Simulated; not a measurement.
ZrO₂: generalised stacking fault

All numbers below come from DFT r2SCAN, scalar-relativistic, plane waves, PAW. The runs took a 500 eV cutoff, a Γ-centred 6×6×3 mesh and Gaussian smearing (0.05 eV). No spin polarisation. Energies are free energies at this smearing, counted from the undisturbed cell; pressure is positive in compression.

The starting cell (relaxed at this level; this form isn't the usual structure):

```
CELL_PARAMETERS angstrom
-3.60145 0.00000 0.00000
0.00000 -3.60145 0.00000
0.00000 0.00000 10.45623
ATOMIC_POSITIONS crystal
Zr 0.00000 0.00000 0.95080
Zr 0.00000 0.00000 0.45080
Zr 0.50000 0.50000 0.20080
Zr 0.50000 0.50000 0.70080
O 0.00000 0.50000 0.04919
O 0.00000 0.50000 0.54919
O 0.00000 0.50000 0.29919
O 0.00000 0.50000 0.79919
O 0.50000 0.00000 0.10241
O 0.50000 0.00000 0.60241
O 0.50000 0.00000 0.35241
O 0.50000 0.00000 0.85241
```

The cut lies on the cell's a–b face, a (0 0 1) plane (indices in the standard cell, whose axes needn't be the Cartesian ones shown) of area 12.97 Å², between layers 1.03 Å apart. Vector c is tilted by f times 1·a + 0·b (length 3.601 Å) with the atoms' Cartesian places fixed: one unrelaxed fault a cell.

| f | γ (mJ/m²) | shear traction, the slope of γ along the slip (GPa) | gap on the mesh (eV) |
| --- | --- | --- | --- |
| 0.0000 | 0 | 0.0 | 4.62 |
| 0.1000 | 114 | 8.2 | 4.62 |
| 0.2000 | 819 | 34.1 | 3.99 |
| 0.4000 | 5053 | 58.9 | 2.63 |

By symmetry 0.6000 repeats 0.4000, 0.8000 repeats 0.2000 in energy, with the opposite slope along the path.

Cost: 4 runs of about 4.2 core-minutes in all, on Arm Neoverse V2 (shared hosts).